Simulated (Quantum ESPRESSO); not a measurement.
The system is Nd.

```
Nd
1.0
    -2.07547    2.07547    2.07547
     2.07547   -2.07547    2.07547
     2.07547    2.07547   -2.07547
Nd
1
Cartesian
  0.0000 0.0000 0.0000
```

This isn't the form of Nd at room conditions, which is double hcp.

Base run:

```yaml
Program: Quantum ESPRESSO 7.5
Functional: PBE
Potentials_or_basis: JTH 2.0 PBE
Cutoff: 680 eV
Density_cutoff: 4082 eV
k_mesh: 9 × 9 × 9
Occupations: fermi-dirac, width 0.05 eV
Spin: collinear spin, ferromagnetic start
Starting_moments: "[3.0] μB"
```

Its results: band gap on the k mesh none (metal or under the smearing width); net moment 4.08 μB per cell; site moments Nd +3.72 μB.

Question: The run is repeated on the same cell with these changes: potentials or basis from JTH 2.0 PBE to PseudoDojo 0.4 SR PBE 3plus; cutoff from 680 eV to 1225 eV; density cutoff from 4082 eV to 4898 eV; valence electrons from 14 to 11. What comes out?

Answer: Band gap on the k mesh none (metal or under the smearing width); net moment 0.28 μB per cell; site moments Nd +0.17 μB.

Caveats: the magnetic or orbital state may not be the lowest; spin-orbit coupling is left out, which moves the levels of the heavy elements; the 4f electrons are frozen in the core as for a trivalent ion, so they carry no moment and show no levels (some runs).

Of two timed runs behind this (PBE band structure), the shorter needed 2.7 min of wall time and the longer 4.1 min, on one thread of Arm Neoverse V1. The hosts were shared with other jobs, which can slow a run.
